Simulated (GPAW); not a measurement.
Set up this calculation in GPAW 26.7.0, as an ASE script.

```
Task                : relaxation of cell and atoms
Functional          : PBEsol
Potentials or basis : PAW data sets generated in the run's folder for this functional
Cutoff              : 800 eV
Basis               : pw
k mesh              : 10 × 10 × 10
Occupations         : fermi-dirac, width 0.05 eV
Spin                : no spin polarisation
Target pressure     : 2 GPa
Maxiter             : 150
Optimizer           : BFGS
Fmax                : 0.02 eV/Å
Max steps           : 60
Target pressure     : 2 GPa
Convergence         : density=1e-05 forces=0.0001
```

WC:

```xyz
2
Lattice="0.0000 2.1927 2.1927 2.1927 0.0000 2.1927 2.1927 2.1927 0.0000" Properties=species:S:1:pos:R:3 pbc="T T T"
W     0.0000    0.0000    0.0000
C     2.1927    2.1927    2.1927
```

Measurements of this composition are mostly on another form, of space group No. 187.

One way to write it, as run:

run.py

```python
from ase import Atoms
from ase.filters import FrechetCellFilter
from ase.io import write
from ase.optimize import BFGS
from ase.units import GPa
from gpaw import GPAW, PW, setup_paths

setup_paths.insert(0, '.')

atoms = Atoms(['W', 'C'],
              cell=[[0.0, 2.192684, 2.192684],
                    [2.192684, 0.0, 2.192684],
                    [2.192684, 2.192684, 0.0]],
              scaled_positions=[[0.0, 0.0, 0.0],
                                [0.5, 0.5, 0.5]],
              pbc=True)

calc = GPAW(mode=PW(800),
            xc='PBEsol',
            kpts={'size': (10, 10, 10), 'gamma': True},
            occupations={'name': 'fermi-dirac', 'width': 0.05},
            nbands=19,
            convergence={'density': 1e-05, 'forces': 0.0001},
            maxiter=150,
            txt='gpaw.txt')
atoms.calc = calc
opt = BFGS(FrechetCellFilter(atoms, scalar_pressure=2 * GPa), trajectory='relax.traj', logfile='-')
done = opt.run(fmax=0.02, steps=60)
calc.write('gs.gpw')
write('result.traj', atoms)
print('Converged:', done)
print('Cell:', atoms.cell.cellpar().round(4))
print('Volume:', round(atoms.get_volume(), 4))
print(atoms.get_scaled_positions().round(5))
```

Potentials or basis: PAW data sets generated in the run's folder for this functional, pw.

Command:

```console
$ gpaw-setup -f PBEsol C W
$ OMP_NUM_THREADS=1 python run.py
```

It gave:

* Relaxed volume: 10.18 Å³/atom
* Relaxed cell: a = 3.065 Å, b = 3.065 Å, c = 3.065 Å, α = 60.00°, β = 60.00°, γ = 60.00°
* Space group after relaxing (to 0.05 Å): Fm-3m (No. 225)
* Energy change on relaxing (the enthalpy is what falls): -9.6 meV/atom
* Ionic steps: 3
* Pressure after relaxing: 2.3 GPa
* Band gap on the k mesh: none (metal or under the smearing width)

Caveat: the real-space grid changes only in steps as the cell moves.

Wall time 59 s on 1 thread of Arm Neoverse V1, with other jobs on the host, peak memory 0.21 GiB.
